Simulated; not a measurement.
Crystal: CrBr2.

```xyz
3
Lattice="3.7447 -1.8311 0.0000 3.7447 1.8311 0.0000 -0.7268 0.0000 6.4659" Properties=species:S:1:pos:R:3 pbc="T T T"
Br    2.0956    0.0000    4.9579
Br    4.6669    0.0000    1.5080
Cr    0.0000    0.0000    0.0000
```

The cell is a database's computed one.

```yaml
Program: an electronic-structure code
Task: single point
Functional: PBEsol
Potentials_or_basis: all-electron LAPW, scalar-relativistic
Cutoff: 272 eV (chosen from the basis error)
Basis_error_allowed: 0.001 eV/atom
k_mesh: 8 × 8 × 4
Occupations: fermi-dirac, width 0.05 eV
Spin: collinear spin, ferromagnetic start
Starting_moments: "[0.0, 0.0, 3.0] μB"
```

On this cell: pressure -2.4 GPa; largest force 0.396 eV/Å; net moment 4.00 μB per cell; site moments Br -0.02; Cr +3.68 μB; band gap on the k mesh 0.43 eV, indirect (least direct gap 0.64 eV).

The same run follows on a disturbed copy (atoms moved at random, drawn with an rms of 0.05 Å):

```
CELL_PARAMETERS angstrom
3.74467 -1.83106 0.00000
3.74467 1.83106 0.00000
-0.72685 0.00000 6.46595
ATOMIC_POSITIONS crystal
Br 0.34739 0.34846 0.76629
Br 0.66592 0.64350 0.23111
Cr 0.00809 0.98737 0.99703
```

Task: What changes?

Result: The energy moves by +6.4 meV/atom; pressure -2.8 GPa; largest force 0.594 eV/Å; net moment 4.00 μB per cell; site moments Br -0.02; Cr +3.67 μB; band gap on the k mesh 0.38 eV, indirect (least direct gap 0.54 eV).

Forces in eV/Å, atoms in the order of the input:
```
Br   0.155 -0.148  0.382
Br  -0.248  0.018 -0.540
Cr   0.093  0.130  0.158
```

Stress tensor (GPa, compression positive):
```
-2.28  0.21 -1.10
 0.21 -3.43  0.44
-1.10  0.44 -2.55
```

Caveats: this functional lacks dispersion, which binds the layers, so the pressure and a relaxed spacing across them are unreliable (some runs).

A k mesh can miss the band edges.

Run times: of two timed runs behind this (PBEsol single point; inputs of 3 atoms), the shorter took 32 s of wall time and the longer 1.7 min, on 4 threads of Arm Neoverse V2. Launch command: `dft run input.yaml --threads 4 --pin off --max-ram 12288MiB --backend cpu --events-out ev --progress --plain --runs-dir out`. The hosts were shared, so the times are rough. The program was a development build.
